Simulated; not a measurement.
**K3As (P6_3/mmc) from LDA to hybrids**

All numbers come from a PAW code. Non-magnetic throughout; all numbers are computed.

Structure: K3As (P6_3/mmc) from a database of computed structures, at its r2SCAN minimum. K is surrounded by 4 As at 3.39–3.76 Å and 1 K at 3.46 Å; K is surrounded by 3 As at 3.34 Å; As is surrounded by 11 K at 3.34–3.76 Å.

Space group P6_3/mmc (No. 194). a = 5.790 Å, b = 5.790 Å, c = 10.248 Å, α = 90.00°, β = 90.00°, γ = 120.00°

| atom | site | symmetry | x | y | z |
| --- | --- | --- | --- | --- | --- |
| K | 4f | 3m. | 0.3333 | 0.6667 | 0.9190 |
| K | 2b | -6m2 | 0.0000 | 0.0000 | 0.2500 |
| As | 2c | -6m2 | 0.6667 | 0.3333 | 0.7500 |

Relaxed lattice by functional, symmetry kept:

| functional | k mesh | a (Å) | c (Å) | volume (Å³/atom) |
| --- | --- | --- | --- | --- |
| PBE | 6×6×2 | 5.864 | 10.381 | 38.64 |
| r2SCAN | 6×6×2 | 5.790 | 10.248 | 37.19 |
| PBEsol | 6×6×2 | 5.752 | 10.187 | 36.48 |
| LDA | 6×6×2 | 5.618 | 9.944 | 33.98 |

Gaps on the r2SCAN cell, each the least over its mesh and the special points:
```tsv
level	k mesh	gap (eV)	kind	edges	least direct gap (eV)
LDA	6×6×4	0.04	indirect	M → Γ	0.11
PBE	6×6×4	0.17	indirect	M → Γ	0.24
PBE+SOC	6×6×4	0.16	indirect	H → Γ	0.18
r2SCAN	6×6×4	0.52	indirect	M → Γ	0.59
HSE06	6×6×2	0.69	indirect	M → Γ	0.74
DDH-PBE0	6×6×2	0.65	indirect	M → Γ	0.70
PBE0	6×6×2	1.27	indirect	M → Γ	1.30
```
PBE, PBE+SOC: smearing of 0.02 eV; the others have fixed occupations.
Wave cutoffs: 420 eV, 500 eV (r2SCAN). Set aside, since their points miss a band edge that the other levels read or their mesh is too coarse: LC-ωPBE. Gaps under 0.1 eV (LDA) can't be told from a closed one: the bands may be in normal order or already inverted, which a gap's size doesn't show.

With HSE06 the valence top lies at M and the conduction bottom at Γ, 0.69 eV higher; the smallest vertical gap, at Γ, is 0.74 eV. Spin-orbit coupling changes the PBE gap by -0.01 eV, to 0.16 eV. With so small a gap spin-orbit coupling can invert the bands, which the size of the gap doesn't show: the edges may have crossed and parted again.

r2SCAN covers 66 % of the step from PBE to HSE06. For gaps to 0.1 eV, spin-orbit coupling (up to 0.06 eV here) is at the margin. Direct and least gap lie within 0.04 eV at some levels, so the kind of gap isn't settled.

PBE (ground state on 6×6×2): ε∞: 7.9 along x and y, 10.0 along z. Born charges, averaged over directions: K +0.86 to +0.88, As -2.61 e. The program warns that the response isn't settled on this k mesh.

On the PBEsol cell (a = 5.752 Å, c = 10.187 Å), with PBEsol: All optical modes at Γ are real, from 46 to 140 cm⁻¹ without the longitudinal term; this says nothing of other wave vectors. With the long-range field the highest mode reaches 147 cm⁻¹. The program warns that the force constants, and all that is formed from them, aren't settled on this k mesh. ε∞: 7.90 along x and y, 10.14 along z. With the ions relaxed, ε⁰ is 13.6 along x and y, 17.1 along z. Born charges, averaged over directions: K +0.86 to +0.88, As -2.60 e.

Only the levels marked +SOC include spin-orbit coupling.

The meshes of the hybrids are coarse, so their gaps aren't converged to the digits shown.

Run times: 13 timed runs behind this took 7.6 s to 4.6 min of wall time each (median 20 s), on 2 threads of AMD EPYC 7R13 (Zen 3), plus one NVIDIA H100 GPU for 4 of the runs. Among them: LDA single point (8 atoms), 7.6 s on 2 threads; r2SCAN single point (8 atoms), 16 s on 2 threads; LDA relaxation (8 atoms), 20 s on 2 threads; PBEsol relaxation (8 atoms), 20 s on 2 threads; HSE06 single point (8 atoms), 68 s on one NVIDIA H100 GPU, with 2 threads; PBEsol phonon run, 4.6 min on 2 threads. Launch command of the longest: `dft run input.yaml --threads 2 --pin off --max-ram 20275MiB --backend cpu --events-out ev --progress --plain --runs-dir out`. This isn't a like-for-like benchmark. The hosts were shared with other jobs. The program was a development build.
